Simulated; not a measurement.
A change and its effect: BaAlGeH (P3m1)

```
CELL_PARAMETERS angstrom
4.32883 0.00000 0.00000
-2.16441 3.74888 0.00000
0.00000 0.00000 5.09145
ATOMIC_POSITIONS crystal
Ba 0.00000 0.00000 0.99773
Al 0.66667 0.33333 0.53659
Ge 0.33333 0.66667 0.45185
H 0.66667 0.33333 0.87872
```

The conventional cell has a = 4.329 Å, b = 4.329 Å, c = 5.091 Å, α = 90.00°, β = 90.00°, γ = 120.00°. Around Ba (atom 1) lie 3 H at 2.57 Å. Around Al (atom 2) lie 1 H at 1.74 Å. Around Ge (atom 3) lie 3 Al at 2.54 Å. H (atom 4) has 1 Al at 1.74 Å as nearest neighbours.

Computed, not measured; unless marked otherwise by PBEsol, PAW on the program's default frozen-core files (fitted under PBE), scalar-relativistic. k mesh 6×6×4, fixed occupations, cutoff 420 eV. The cell was relaxed by PAW under this functional.

With these settings the run gives a highest phonon of 1243.8 cm⁻¹ on a 1×1×1 q mesh (linear response, no LO-TO term).

**Question.** The run is repeated in the same cell with hamiltonian.xc from pbesol to rpbe. What moves, and by how much?

**Answer.** highest phonon: -0.52 %; largest phonon shift: +17.9 cm⁻¹.

Keep in mind: frozen-core PAW files fitted under PBE, their cores solved anew for the functional of the run; zone-boundary modes aren't tested; field response not resolved by the mesh.

Run times: of two timed runs behind this, the shorter needed 1.7 min of wall time and the longer 1.8 min, on one thread of Intel Xeon 6975P-C (Granite Rapids). Of these: PBEsol phonon run, 1.7 min. Launch command: `dft run input.yaml --threads 1 --pin off --max-ram 3072MiB --backend cpu --events-out ev --progress --plain --runs-dir out`. The hosts were shared with other jobs. The program was a development build.
